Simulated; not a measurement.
V2Bi4O11: do the settings matter for the field gradients?

Cell: a computed structure from the Materials Project (it need not be an observed phase).

```cif
data_structure
_symmetry_space_group_name_H-M 'P 1'
_symmetry_Int_Tables_number 1
_cell_length_a 5.9674
_cell_length_b 6.0335
_cell_length_c 8.1304
_cell_angle_alpha 68.245
_cell_angle_beta 86.506
_cell_angle_gamma 80.348
_cell_volume 268.03
loop_
_atom_site_label
_atom_site_type_symbol
_atom_site_fract_x
_atom_site_fract_y
_atom_site_fract_z
_atom_site_occupancy
V1 V 0.42854 0.51035 0.00152 1
V2 V 0.98842 0.94687 0.00212 1
Bi3 Bi 0.45283 0.11023 0.66084 1
Bi4 Bi 0.94708 0.25718 0.34735 1
Bi5 Bi 0.94640 0.60119 0.65705 1
Bi6 Bi 0.44909 0.76952 0.34388 1
O7 O 0.73648 0.99037 0.49262 1
O8 O 0.23812 0.98581 0.51474 1
O9 O 0.40079 0.24399 0.00073 1
O10 O 0.05421 0.17573 0.80562 1
O11 O 0.56159 0.47326 0.19922 1
O12 O 0.73422 0.47953 0.51265 1
O13 O 0.23516 0.49890 0.48839 1
O14 O 0.13515 0.65672 0.00323 1
O15 O 0.55933 0.67290 0.80318 1
O16 O 0.05302 0.97872 0.19961 1
O17 O 0.71646 0.92472 0.00065 1
```

Atom numbers follow the list; atoms alike are taken as one site, whose name carries the number of the first.

Reference run. Computed with an electronic-structure code: DFT, PBE, plane waves and PAW, scalar-relativistic, 420 eV cutoff, Γ-centred 4×4×3 k-points, Fermi–Dirac smearing 0.02 eV.

Question: The input is changed as follows: `scf.algorithm`: not typed → density_mixing. What happens to V_zz (10²¹ V/m²) and η?

Answer: 

```
site  atom  V_zz reference  η reference  V_zz changed  η changed
  V1     1            4.92         0.15          4.92       0.15
  V2     2            4.08         0.29          4.08       0.29
 Bi3     3           -34.5         0.69         -34.5       0.69
 Bi4     4           -39.6         0.65         -39.6       0.65
 Bi5     5           -39.9         0.63         -39.9       0.63
 Bi6     6           -35.0         0.68         -35.0       0.68
  O8     8           -5.42         0.54         -5.42       0.54
 O10    10           -4.92         0.26         -4.92       0.26
 O11    11           -4.83         0.45         -4.83       0.45
 O14    14            3.72         0.43          3.72       0.43
 O16    16           -4.92         0.24         -4.92       0.24
 O17    17            0.90         0.15          0.90       0.15
```

All printed values agree. The table leaves out 5 of the 17 sites, with |V_zz| up to 5.34; their tensors move by 0.01 at most along any direction. Mixing, solver and start steer the path to self-consistency, not the state that is reached here. SCF iterations: 11 and 11.

On the reference run: The largest force is 1.1 eV/Å, so the atoms aren't at the calculated equilibrium and relaxing them would move these values. Spin–orbit coupling is left out, which by the program's warning shifts gradients at and beside heavy atoms such as Bi by some per cent, and by up to a factor of two.

Run times: of two timed runs behind this (inputs of 17 atoms), the shorter took 30 s of wall time and the longer 32 s, on one thread of AMD EPYC 9R45 (Zen 5). Launch command: `dft run input.yaml --threads 1 --pin off --max-ram 2560MiB --backend cpu --events-out ev --progress --plain --runs-dir out`. The hosts were shared, and the program was a development build.
